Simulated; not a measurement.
The cell is the one relaxed in the Materials Project (mp-1067210), not relaxed further here; entries there can be hypothetical.

An input for ZrCu: DFT, r2SCAN, all-electron LAPW, scalar-relativistic.

Command: `dft run input.yaml --threads 1 --pin off --max-ram 4096MiB --backend cpu --events-out ev --progress --plain --runs-dir out` The run took about 740 s on 1 thread of a shared machine.

```yaml
crystal:
  lattice:
    - [3.242189, 0.0, 0.0]
    - [0.0, 4.138216, 0.0]
    - [-1.510362, 0.0, 5.298499]
  atoms:
    - { symbol: Zr, position: [0.352598, 0.75, 0.193675] }
    - { symbol: Zr, position: [0.647402, 0.25, 0.806325] }
    - { symbol: Cu, position: [0.059217, 0.75, 0.637697] }
    - { symbol: Cu, position: [0.940783, 0.25, 0.362303] }
kpoints:
  mp_grid: { grid: [13, 10, 8] }
  band_path:
    path:
      - [0.0, 0.0, 0.0]
      - [0.0, 0.5, 0.0]
      - [0.0, 0.5, 0.5]
      - [0.0, 0.0, 0.5]
      - [0.0, 0.0, 0.0]
      - [-0.5, 0.0, 0.5]
      - [-0.5, 0.5, 0.5]
      - [0.0, 0.5, 0.0]
      - [-0.5, 0.5, 0.0]
    npoints: 8
scf:
  occupations: { method: fermi_dirac, width: 0.03 }
hamiltonian:
  xc: r2scan
  pseudopotentials: { kind: all_electron, lapw: { basis_error: 0.0005 } }
output:
  forces: true
  stress: true
  eigenvalues: true
  fatbands: true
  populations: true
  dos: { projected: true, de: 0.2, e_range: [-14, 8] }
```

Set-up and iterations as logged by the program (the results part is left out, to be predicted):

```
Zr: projections on atomic orbitals take those of the free atom 1s2 2s2 2p6 3s2 3p6 3d10 4s2 4p6 4d2 5s2, of charge +0.00 (hamiltonian.pseudopotentials.projection_atoms)
Cu: projections on atomic orbitals take those of the free atom 1s2 2s2 2p6 3s2 3p6 3d10 4s1, of charge +0.00 (hamiltonian.pseudopotentials.projection_atoms)
LAPW: plane waves up to 9.226 Å⁻¹, error target 5.0e-4 eV per atom; small_component_spin mean_spin; Cu in spheres of 1.266 Å, 19 of its electrons in bands, Dirac shells []; Zr in spheres of 1.266 Å, 30 of its electrons in bands, Dirac shells []
Engine: dft
Pseudopotentials: kind: all_electron
Pseudopotential: Zr, LAPW, valence charge 30, Koelling and Harmon's equation, gaussian nucleus
Pseudopotential: Cu, LAPW, valence charge 19, Koelling and Harmon's equation, gaussian nucleus
Functional definition: r2SCAN
  parameter k0 = 0.174
  parameter k1 = 0.065
  parameter a1 = 4.9479
  exchange = r2scan_x(k0 = k0, k1 = k1, a1 = a1)
  correlation = r2scan_c
Crystal: 4 atoms, lattice volume = 71.089 Å³
Basis set: ecut = 324.31152618658973 eV, 941 PW (Γ), exchange–correlation at level 3
Bands: 59, of which v1, the nominal top of the filled ones, is band 49 counted from 1 (48 counted from 0)
Symmetry: 4 space group operations
Space group: P21/m (ITA 11), of the structure as read, at distance tolerance 4.1e-5 Å
k-points: 318 of 1040
Non-local potential: Zr, projectors of the file, none
Non-local potential: Cu, projectors of the file, none
Initial density: superposition of atomic densities (chi_scale 0.1, normalization cell, long waves kept (reshape's long-wave potential 0.01 eV rms))
Initial wavefunctions: plane waves of lowest kinetic energy (no species holds an atomic orbital)
Functional: x = r2scan, c = r2scan; τ floored in thin density (d = 2e-4 eV/Å³)
iter 1 solved again at ethr=8.18e-3 eV; its pass at ethr=1.00e-1 eV (dr2=8.02e0 eV) is discarded
SCF iter   1: F=—  HF=-285972.565845 eV  |F-HF|=—  |Δ(HF+E_count)|=         —  Δρ=7.44e-2  dr2=8.03e0  dr2_τ=3.25e1  ethr=8.18e-3  ⟨swp⟩=2.0  Hψ=118859  notcnv=0
SCF iter   2: F=—  HF=-285990.466328 eV  |F-HF|=—  |Δ(HF+E_count)|=    1.79e1  Δρ=7.42e-2  dr2=1.02e1  dr2_τ=1.59e2  ethr=8.18e-3  ⟨swp⟩=3.0  Hψ=56905  notcnv=0
SCF iter   3: F=—  HF=-285974.088032 eV  |F-HF|=—  |Δ(HF+E_count)|=    1.64e1  Δρ=4.82e-2  dr2=4.20e0  dr2_τ=4.09e1  ethr=8.18e-3  ⟨swp⟩=2.0  Hψ=52788  notcnv=0
iter 4 solved again at ethr=1.16e-4 eV; its pass at ethr=4.29e-3 eV (dr2=1.14e-1 eV) is discarded
SCF iter   4: F=—  HF=-285968.978343 eV  |F-HF|=—  |Δ(HF+E_count)|=    5.11e0  Δρ=1.14e-2  dr2=1.14e-1  dr2_τ=1.51e-1  ethr=1.16e-4  ⟨swp⟩=2.0  Hψ=96592  notcnv=0
SCF iter   5: F=—  HF=-285968.975681 eV  |F-HF|=—  |Δ(HF+E_count)|=         —  Δρ=5.56e-3  dr2=3.23e-2  dr2_τ=2.35e-2  ethr=1.16e-4  ⟨swp⟩=2.0  Hψ=58512  notcnv=0
the basis was enlarged: its passes take 2.1 MiB over the memory plan, 1 of 1 planned eigensolver slots
SCF iter   6: F=—  HF=-285968.978895 eV  |F-HF|=—  |Δ(HF+E_count)|=   3.21e-3  Δρ=1.40e-3  dr2=2.43e-3  dr2_τ=5.56e-2  ethr=3.30e-5  ⟨swp⟩=2.0  Hψ=58513  notcnv=0
SCF iter   7: F=—  HF=-285968.977359 eV  |F-HF|=—  |Δ(HF+E_count)|=   1.54e-3  Δρ=1.28e-3  dr2=2.67e-3  dr2_τ=5.01e-3  ethr=2.48e-6  ⟨swp⟩=2.0  Hψ=55466  notcnv=0
SCF iter   8: F=—  HF=-285968.977030 eV  |F-HF|=—  |Δ(HF+E_count)|=   3.29e-4  Δρ=9.45e-4  dr2=1.40e-3  dr2_τ=4.61e-3  ethr=2.48e-6  ⟨swp⟩=2.0  Hψ=55465  notcnv=0
SCF iter   9: F=—  HF=-285968.976204 eV  |F-HF|=—  |Δ(HF+E_count)|=   8.27e-4  Δρ=4.94e-5  dr2=2.46e-6  dr2_τ=1.86e-6  ethr=1.43e-6  ⟨swp⟩=2.0  Hψ=55466  notcnv=0
SCF iter  10: F=—  HF=-285968.976174 eV  |F-HF|=—  |Δ(HF+E_count)|=   3.03e-5  Δρ=2.81e-5  dr2=8.47e-7  dr2_τ=7.50e-7  ethr=2.52e-9  ⟨swp⟩=3.0  Hψ=61427  notcnv=0
SCF iter  11: F=—  HF=-285968.976174 eV  |F-HF|=—  |Δ(HF+E_count)|=   9.62e-7  Δρ=3.32e-5  dr2=1.67e-6  dr2_τ=5.34e-6  ethr=8.64e-10  ⟨swp⟩=3.0  Hψ=56404  notcnv=0  recentre
SCF iter  12: F=-285968.976174 eV  HF=-285968.976174 eV  |F-HF|=6.58e-9  |Δ(HF+E_count)|=   9.07e-7  Δρ=3.99e-6  dr2=1.26e-8  dr2_τ=1.27e-8  ethr=8.64e-10  ⟨swp⟩=2.0  Hψ=55464  notcnv=0
```

Problem. What pressure will this run report?

Solution. -2.79 GPa (positive in compression).

Problem. How large will the largest force be?

Solution. 0.200 eV/Å.

Problem. Is there a band gap?

Solution. none: bands cross the Fermi level, a metal.
